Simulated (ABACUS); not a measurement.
**YSb under changes of volume**

One of the cells (29.647 Å³/atom); the others are scaled copies at fixed shape and fractional positions:

```
CELL_PARAMETERS angstrom
0.00000 3.09500 3.09500
3.09500 0.00000 3.09500
3.09500 3.09500 0.00000
ATOMIC_POSITIONS crystal
Sb 0.00000 0.00000 0.00000
Y 0.50000 0.50000 0.50000
```

| Item | Value |
| --- | --- |
| Program | ABACUS 3.10.1 |
| Functional | PBE |
| Potentials or basis | PseudoDojo NC SR 0.4.1 PBE standard |
| Cutoff | 1102 eV |
| Density cutoff | 4408 eV |
| Basis | plane waves |
| k mesh | 8 × 8 × 8 |
| Occupations | fermi-dirac, width 0.05 eV |
| Spin | no spin polarisation |

```csv
volume (Å³/atom),energy over the lowest point (meV/atom),pressure (GPa)
27.868,28.22,4.8
28.461,13.35,3.2
29.054,4.10,1.8
29.647,0.00,0.4
30.240,?,?
30.833,5.23,-1.8
31.426,13.71,-2.8
```

Problem. What does the run at 30.240 Å³/atom give?

Solution. Energy over the lowest point 0.52 meV/atom; pressure -0.8 GPa.

Worked out: A Birch-Murnaghan fit of order 3 (a polynomial in V^(-2/3)) to the other rows has its minimum at 29.87 Å³/atom with B0 = V·E''(V) = 61 GPa and B' = 4.1. It gives 0.52 meV/atom at 30.240 Å³/atom, against the run's 0.52, and -dE/dV = -0.7 GPa, against -0.8.

Energies are extrapolated to zero smearing.

Run times: 7 timed runs behind this (PBE equation of state; inputs of 2 atoms) took 6.9 to 9.6 s of wall time each (median 7.5 s), on 4 MPI ranks of Intel Xeon 6975P-C (Granite Rapids). Launch command: `OMP_NUM_THREADS=1 mpirun -np 4 abacus > log`. The hosts were shared with other jobs.
